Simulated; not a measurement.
## Harmonic thermodynamics of W2C

These are results of DFT PBE, scalar-relativistic, plane waves, PAW, not measurements. Cutoff 420 eV, 8×8×12 k-points (Γ-centred), Fermi-Dirac smearing of 0.15 eV. No spin polarisation. Phonons by linear response, acoustic sum rule imposed.

Equilibrium structure at this level:
```
W C
1.0
     4.72100    0.00000    0.00000
     0.00000    5.28115    0.00000
     0.00000    0.00000    3.03305
W C
4 2
Direct
  0.25903 0.15888 0.50000
  0.75903 0.34112 0.00000
  0.24097 0.65888 0.00000
  0.74097 0.84112 0.50000
  0.00000 0.00000 0.00000
  0.50000 0.50000 0.50000
```

It was relaxed at this level from a Materials Project cell. In a metal, frequencies and elastic constants depend on the k mesh and the smearing, soft modes and shear constants most. Spin–orbit coupling is left out, which matters for heavy elements. The q mesh is coarse, so values between its points are rough.

Force constants from linear response on a 2×1×2 q mesh, interpolated to a fine mesh.

Phonon density of states, in bins of 20 cm⁻¹:
(bin centre (cm⁻¹), share of modes (%)): (10, 0.0), (30, 0.3), (50, 0.8), (70, 2.1), (90, 6.8), (110, 12.8), (130, 17.3), (150, 11.0), (170, 6.5), (190, 5.9), (210, 2.8), (230, 0.3), (250, 0.0), (270, 0.0), (290, 0.0), (310, 0.0), (330, 0.0), (350, 0.0), (370, 0.0), (390, 0.0), (410, 0.0), (430, 0.0), (450, 0.0), (470, 0.0), (490, 0.0), (510, 0.0), (530, 0.0), (550, 0.0), (570, 0.0), (590, 0.0), (610, 8.6), (630, 2.5), (650, 1.5), (670, 6.7), (690, 9.7), (710, 4.4)

(1) What is the zero-point energy per atom?

(2) How large are the vibrational entropy and heat capacity at 300 K?

(3) Tabulate them against temperature.

## Answers

(1) 57.8 meV.

(2) S = 3.17 k_B and C_V = 2.39 k_B per atom, 80 % of the Dulong–Petit value.

(3)
```
T (K)  F_vib (meV/atom)  S (k_B/atom)  C_V (k_B/atom)
  100              54.6          1.05            1.47
  200              39.9          2.27            2.04
  300              16.3          3.17            2.39
  400             -14.2          3.89            2.60
  500             -50.3          4.48            2.72
  600             -91.1          4.98            2.80
  700            -135.9          5.42            2.85
  800            -184.3          5.80            2.88
  900            -235.8          6.14            2.90
 1000            -290.0          6.45            2.92
```

Run time: the PBE phonon run behind this took 27 min (wall time) on one thread of Intel Xeon 6975P-C (Granite Rapids), with a peak memory of 1.8 GiB. Launch command: `dft run input.yaml --threads 1 --pin off --max-ram 2560MiB --backend cpu --events-out ev --progress --plain --runs-dir out`. The host was shared with other jobs. The program was a development build.
